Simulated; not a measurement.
# Sn: LDA, GGA and meta-GGA on one cell

Aim: hold the geometry of Sn and change the functional (LDA, PBEsol, r²SCAN), with LAPW and PAW, to see how pressure and electronic structure move. Some runs scale the volume too.

Method: DFT, scalar-relativistic, functionals as named in each step.

## 1. The system as given

It takes space group I4/mmm (No. 139, tetragonal). The conventional cell has a = 4.058 Å, b = 4.058 Å, c = 3.322 Å, α = 90.00°, β = 90.00°, γ = 90.00°. Sn (site symmetry 4/mmm) has 10 Sn at 3.32 Å as nearest neighbours.

As a file:

```
Sn
1.0
    -2.02919    2.02919    1.66076
     2.02919   -2.02919    1.66076
     2.02919    2.02919   -1.66076
Sn
1
Direct
  0.00000 0.00000 0.00000
```

## 2. LDA, LAPW

input.yaml

```yaml
crystal:
  lattice:
    - [-2.029189411, 2.029189411, 1.6607599896]
    - [2.029189411, -2.029189411, 1.6607599896]
    - [2.029189411, 2.029189411, -1.6607599896]
  atoms:
    - { symbol: Sn, position: [0.0, 0.0, 0.0] }
kpoints:
  mp_grid: { grid: [16, 16, 16] }
  band_path:
    path:
      - [0.0, 0.0, 0.0]
      - [0.0, 0.0, 0.5]
      - [-0.5, 0.5, 0.5]
      - [0.0, 0.0, 0.0]
      - [0.4174590337, 0.4174590337, -0.4174590337]
      - [-0.4174590337, 0.5825409663, 0.4174590337]
      - [-0.5, 0.5, 0.5]
      - [0.0, 0.0, 0.5]
      - [0.25, 0.25, 0.25]
    npoints: 5
scf:
  occupations: { method: fermi_dirac, width: 0.05 }
hamiltonian:
  xc: lda
  pseudopotentials: { kind: all_electron, lapw: { basis_error: 0.001 } }
output:
  forces: true
  stress: true
  eigenvalues: true
```

Started as:

```
$ dft run input.yaml --threads 1 --pin off --max-ram 2048MiB --backend cpu --events-out ev --progress --plain --runs-dir out
```

The program printed (excerpt; [...] marks lines left out):

```text
LAPW: plane waves up to 6.615 Å⁻¹, error target 1.0e-3 eV per atom; small_component_spin mean_spin; Sn in spheres of 1.658 Å, 22 of its electrons in bands, Dirac shells []
[...]
Pseudopotentials: kind: all_electron
Pseudopotential: Sn, LAPW, valence charge 22, Koelling and Harmon's equation, gaussian nucleus
Functional definition: SPW92
[...]
Crystal: 1 atoms, lattice volume = 27.353 Å³
Basis set: ecut = 166.7156272562064 eV, 127 PW (Γ), exchange–correlation at level 2
Bands: 15, of which v1, the nominal top of the filled ones, is band 11 counted from 1 (10 counted from 0)
Symmetry: 16 space group operations
Space group: I4/mmm (ITA 139), of the structure as read, at distance tolerance 3.0e-5 Å
k-points: 349 of 4096
[...]
SCF iter   1: F=—  HF=-167944.885554 eV  |F-HF|=—  |Δ(HF+E_count)|=         —  Δρ=4.62e-3  dr2=3.99e-3  ethr=1.79e-5  ⟨swp⟩=3.8  Hψ=38526  notcnv=0
[...]
SCF iter   7: F=-167944.869311 eV  HF=-167944.869311 eV  |F-HF|=1.75e-10  |Δ(HF+E_count)|=   6.02e-8  Δρ=5.55e-6  dr2=7.92e-9  ethr=9.27e-10  ⟨swp⟩=2.0  Hψ=15044  notcnv=0
[...]
NSCF: frozen V_eff on 41 k-points
SCF converged after 7 iterations
Free energy (F): -167944.869311 eV
[...]
E sigma→0 (E₀):  -167944.867027 eV
Entropy (-TS):   -0.004568 eV (-4.568 meV/atom)
Fermi energy:    13.315133 eV
[...]
--- Forces (eV/Å), atoms counted from 1 ---
  atom   1  Sn    -0.00000000     0.00000000     0.00000000
[...]
--- Stress (GPa, compression-positive) ---
       -3.242067       0.000000       0.000000
        0.000000      -3.242067       0.000000
        0.000000       0.000000      -2.873987
  P = ⅓ Tr σ = -3.1194 GPa (-31.194 kbar)
--- Band table (eV; the first three rows and the last of 349) ---
  k-point 0: bands = ["-115.6451", "-71.5643", "-71.5587", "-71.5587", "-8.1137", "-8.0349", "-8.0349", "-8.0318", "-7.9176", "2.2400", "19.9785", "19.9785", "22.4692", "23.6531", "24.7649"]
[...]
```

It took 15 s on 1 thread, shared host.

In short: pressure -3.12 GPa; no gap.

## 3. LDA, PAW

Changes to input.yaml since step 2:

```diff
@@ -25,3 +25,3 @@
   xc: lda
-  pseudopotentials: { kind: all_electron, lapw: { basis_error: 0.001 } }
+  pseudopotentials: { kind: paw }
 output:
@@ -30 +30,2 @@
   eigenvalues: true
+  efg: { contact_densities: true }
```

Started as:

```
$ dft run input.yaml --threads 1 --pin off --max-ram 2048MiB --backend cpu --events-out ev --progress --plain --runs-dir out
```

The program printed (excerpt; [...] marks lines left out):

```text
Sn: output.efg is read without spin–orbit coupling, which moves field gradients at and beside such atoms by some per cent and up to a factor of two; PAW files take it under magnetization.noncollinear and magnetization.spin_orbit
[...]
Pseudopotentials: kind: paw
Pseudopotential: Sn, paw, valence charge 14, recommended cutoff 420 eV (normal)
[... 1 set-up line as earlier in the session ...]
[...]
Crystal: 1 atoms, lattice volume = 27.353 Å³
Basis set: ecut = 420 eV, 545 PW (Γ)
Bands: 11, of which v1, the nominal top of the filled ones, is band 7 counted from 1 (6 counted from 0)
[... 2 set-up lines as earlier in the session ...]
k-points: 349 of 4096
[...]
SCF iter   1: F=—  HF=-5879.481895 eV  |F-HF|=—  |Δ(HF+E_count)|=         —  Δρ=6.72e-3  dr2=5.53e-3  ethr=1.77e-3  ⟨swp⟩=5.6  Hψ=23218  notcnv=0
[...]
NSCF: frozen V_eff on 41 k-points
SCF converged after 6 iterations
Free energy (F): -5879.478688 eV
[...]
E sigma→0 (E₀):  -5879.476404 eV
Entropy (-TS):   -0.004568 eV (-4.568 meV/atom)
Fermi energy:    10.392441 eV
[...]
--- Forces (eV/Å), atoms counted from 1 ---
  atom   1  Sn    -0.00000000     0.00000000     0.00000000
[...]
--- Stress (GPa, compression-positive) ---
       -3.249151       0.000000       0.000000
        0.000000      -3.249151       0.000000
        0.000000       0.000000      -2.881954
  P = ⅓ Tr σ = -3.1268 GPa (-31.268 kbar)
--- PAW observables at the nuclei: V_zz in 10²¹ V/m², potentials from the cell's mean, atoms counted from 1 ---
  atom   1  Sn V_zz =    +1.087326   η = 0.0000   by run symmetry: allowed
            electrostatic potential = -8174.117077 V   contact ρ = 1231514.536635 e/Å³
--- Band table (eV; the first three rows and the last of 349) ---
  k-point 0: bands = ["-11.0502", "-10.9724", "-10.9724", "-10.9695", "-10.8548", "-0.6824", "17.0569", "17.0569", "19.5458", "20.7296", "21.8422"]
[...]
```

It took 4.8 s on 1 thread, shared host.

Read from it: pressure -3.13 GPa; no gap; Vzz Sn 1.09 (η = 0.00) (10²¹ V/m²).

## 4. LDA, LAPW, volume × 0.96

input.yaml

```yaml
crystal:
  lattice:
    - [-2.0017645706, 2.0017645706, 1.6383145356]
    - [2.0017645706, -2.0017645706, 1.6383145356]
    - [2.0017645706, 2.0017645706, -1.6383145356]
  atoms:
    - { symbol: Sn, position: [0.0, 0.0, 0.0] }
kpoints:
  mp_grid: { grid: [16, 16, 16] }
scf:
  occupations: { method: fermi_dirac, width: 0.05 }
hamiltonian:
  xc: lda
  pseudopotentials: { kind: all_electron, lapw: { basis_error: 0.001 } }
output:
  forces: true
  stress: true
  eigenvalues: true
```

Started as:

```
$ dft run input.yaml --threads 1 --pin off --max-ram 2048MiB --backend cpu --events-out ev --progress --plain --runs-dir out
```

The program printed (excerpt; [...] marks lines left out):

```text
LAPW: plane waves up to 6.736 Å⁻¹, error target 1.0e-3 eV per atom; small_component_spin mean_spin; Sn in spheres of 1.635 Å, 22 of its electrons in bands, Dirac shells []
[...]
[... 3 set-up lines as earlier in the session ...]
[...]
Crystal: 1 atoms, lattice volume = 26.259 Å³
Basis set: ecut = 172.8572806440912 eV, 127 PW (Γ), exchange–correlation at level 2
Bands: 15, of which v1, the nominal top of the filled ones, is band 11 counted from 1 (10 counted from 0)
[... 2 set-up lines as earlier in the session ...]
k-points: 349 of 4096
[...]
SCF iter   1: F=—  HF=-167944.901192 eV  |F-HF|=—  |Δ(HF+E_count)|=         —  Δρ=4.87e-3  dr2=4.19e-3  ethr=1.88e-5  ⟨swp⟩=3.8  Hψ=38508  notcnv=0
[...]
SCF iter   7: F=-167944.884144 eV  HF=-167944.884144 eV  |F-HF|=1.11e-9  |Δ(HF+E_count)|=   5.83e-8  Δρ=5.61e-6  dr2=8.32e-9  ethr=9.28e-10  ⟨swp⟩=2.0  Hψ=15043  notcnv=0
[...]
SCF converged after 7 iterations
Free energy (F): -167944.884144 eV
[...]
E sigma→0 (E₀):  -167944.881989 eV
Entropy (-TS):   -0.004310 eV (-4.310 meV/atom)
Fermi energy:    14.054401 eV
[...]
--- Forces (eV/Å), atoms counted from 1 ---
  atom   1  Sn    -0.00000000     0.00000000     0.00000000
[...]
--- Stress (GPa, compression-positive) ---
       -1.360540       0.000000       0.000000
        0.000000      -1.360540       0.000000
        0.000000       0.000000      -0.699467
  P = ⅓ Tr σ = -1.1402 GPa (-11.402 kbar)
--- Band table (eV; the first three rows and the last of 349) ---
  k-point 0: bands = ["-114.9196", "-70.8403", "-70.8333", "-70.8333", "-7.4125", "-7.3231", "-7.3231", "-7.3200", "-7.1897", "2.6737", "20.9827", "20.9827", "23.6730", "24.6093", "25.7840"]
[...]
```

Wall time 14 s (1 thread, shared host).

This run gives: pressure -1.14 GPa; no gap.

## 5. LDA, PAW, volume × 0.96

Changes to input.yaml since step 4:

```diff
@@ -13,3 +13,3 @@
   xc: lda
-  pseudopotentials: { kind: all_electron, lapw: { basis_error: 0.001 } }
+  pseudopotentials: { kind: paw }
 output:
@@ -18 +18,2 @@
   eigenvalues: true
+  efg: { contact_densities: true }
```

Started as:

```
$ dft run input.yaml --threads 1 --pin off --max-ram 2048MiB --backend cpu --events-out ev --progress --plain --runs-dir out
```

The program printed (excerpt; [...] marks lines left out):

```text
Sn: output.efg is read without spin–orbit coupling, which moves field gradients at and beside such atoms by some per cent and up to a factor of two; PAW files take it under magnetization.noncollinear and magnetization.spin_orbit
[...]
[... 3 set-up lines as earlier in the session ...]
[...]
Crystal: 1 atoms, lattice volume = 26.259 Å³
Basis set: ecut = 420 eV, 529 PW (Γ)
Bands: 11, of which v1, the nominal top of the filled ones, is band 7 counted from 1 (6 counted from 0)
[... 2 set-up lines as earlier in the session ...]
k-points: 349 of 4096
[...]
SCF iter   1: F=—  HF=-5879.496748 eV  |F-HF|=—  |Δ(HF+E_count)|=         —  Δρ=6.95e-3  dr2=5.64e-3  ethr=1.77e-3  ⟨swp⟩=5.7  Hψ=23223  notcnv=0
[...]
SCF converged after 6 iterations
Free energy (F): -5879.493561 eV
[...]
E sigma→0 (E₀):  -5879.491406 eV
Entropy (-TS):   -0.004310 eV (-4.310 meV/atom)
Fermi energy:    11.009516 eV
[...]
--- Forces (eV/Å), atoms counted from 1 ---
  atom   1  Sn     0.00000000     0.00000000     0.00000000
[...]
--- Stress (GPa, compression-positive) ---
       -1.368772       0.000000      -0.000000
        0.000000      -1.368772      -0.000000
       -0.000000      -0.000000      -0.711158
  P = ⅓ Tr σ = -1.1496 GPa (-11.496 kbar)
--- PAW observables at the nuclei: V_zz in 10²¹ V/m², potentials from the cell's mean, atoms counted from 1 ---
  atom   1  Sn V_zz =    +1.336353   η = 0.0000   by run symmetry: allowed
            electrostatic potential = -8174.862567 V   contact ρ = 1231512.420517 e/Å³
--- Band table (eV; the first three rows and the last of 349) ---
  k-point 0: bands = ["-10.4706", "-10.3824", "-10.3824", "-10.3796", "-10.2485", "-0.3709", "17.9391", "17.9391", "20.6274", "21.5636", "22.7394"]
[...]
```

It took 3.6 s on 1 thread, shared host.

Read from it: pressure -1.15 GPa; no gap; Vzz Sn 1.34 (η = 0.00) (10²¹ V/m²).

## 6. PBEsol, LAPW

input.yaml

```yaml
crystal:
  lattice:
    - [-2.029189411, 2.029189411, 1.6607599896]
    - [2.029189411, -2.029189411, 1.6607599896]
    - [2.029189411, 2.029189411, -1.6607599896]
  atoms:
    - { symbol: Sn, position: [0.0, 0.0, 0.0] }
kpoints:
  mp_grid: { grid: [16, 16, 16] }
  band_path:
    path:
      - [0.0, 0.0, 0.0]
      - [0.0, 0.0, 0.5]
      - [-0.5, 0.5, 0.5]
      - [0.0, 0.0, 0.0]
      - [0.4174590337, 0.4174590337, -0.4174590337]
      - [-0.4174590337, 0.5825409663, 0.4174590337]
      - [-0.5, 0.5, 0.5]
      - [0.0, 0.0, 0.5]
      - [0.25, 0.25, 0.25]
    npoints: 5
scf:
  occupations: { method: fermi_dirac, width: 0.05 }
hamiltonian:
  xc: pbesol
  pseudopotentials: { kind: all_electron, lapw: { basis_error: 0.001 } }
output:
  forces: true
  stress: true
  eigenvalues: true
```

Started as:

```
$ dft run input.yaml --threads 1 --pin off --max-ram 2048MiB --backend cpu --events-out ev --progress --plain --runs-dir out
```

The program printed (excerpt; [...] marks lines left out):

```text
LAPW: plane waves up to 6.610 Å⁻¹, error target 1.0e-3 eV per atom; small_component_spin mean_spin; Sn in spheres of 1.658 Å, 22 of its electrons in bands, Dirac shells []
[...]
[... 2 set-up lines as earlier in the session ...]
Functional definition: PBEsol
[...]
Crystal: 1 atoms, lattice volume = 27.353 Å³
Basis set: ecut = 166.46340428071477 eV, 127 PW (Γ), exchange–correlation at level 2
Bands: 15, of which v1, the nominal top of the filled ones, is band 11 counted from 1 (10 counted from 0)
[... 2 set-up lines as earlier in the session ...]
k-points: 349 of 4096
[...]
SCF iter   1: F=—  HF=-168015.017286 eV  |F-HF|=—  |Δ(HF+E_count)|=         —  Δρ=4.97e-3  dr2=4.50e-3  ethr=2.02e-5  ⟨swp⟩=3.8  Hψ=38399  notcnv=0
[...]
SCF iter   7: F=-168015.001317 eV  HF=-168015.001317 eV  |F-HF|=1.54e-9  |Δ(HF+E_count)|=   5.91e-8  Δρ=8.39e-6  dr2=2.50e-8  ethr=1.53e-9  ⟨swp⟩=2.0  Hψ=15044  notcnv=0
[...]
NSCF: frozen V_eff on 41 k-points
SCF converged after 7 iterations
Free energy (F): -168015.001317 eV
[...]
E sigma→0 (E₀):  -168014.999076 eV
Entropy (-TS):   -0.004483 eV (-4.483 meV/atom)
Fermi energy:    13.504720 eV
[...]
--- Forces (eV/Å), atoms counted from 1 ---
  atom   1  Sn    -0.00000000     0.00000000     0.00000000
[...]
--- Stress (GPa, compression-positive) ---
       -2.029513       0.000000       0.000000
        0.000000      -2.029513       0.000000
        0.000000       0.000000      -1.395982
  P = ⅓ Tr σ = -1.8183 GPa (-18.183 kbar)
--- Band table (eV; the first three rows and the last of 349) ---
  k-point 0: bands = ["-115.7110", "-71.5452", "-71.5397", "-71.5397", "-7.9746", "-7.8965", "-7.8965", "-7.8935", "-7.7810", "2.4420", "20.2461", "20.2461", "22.8044", "23.7497", "24.8599"]
[...]
```

It took 14 s on 1 thread, shared host.

Result: pressure -1.82 GPa; no gap.

(Continued in part 2 of 2.)
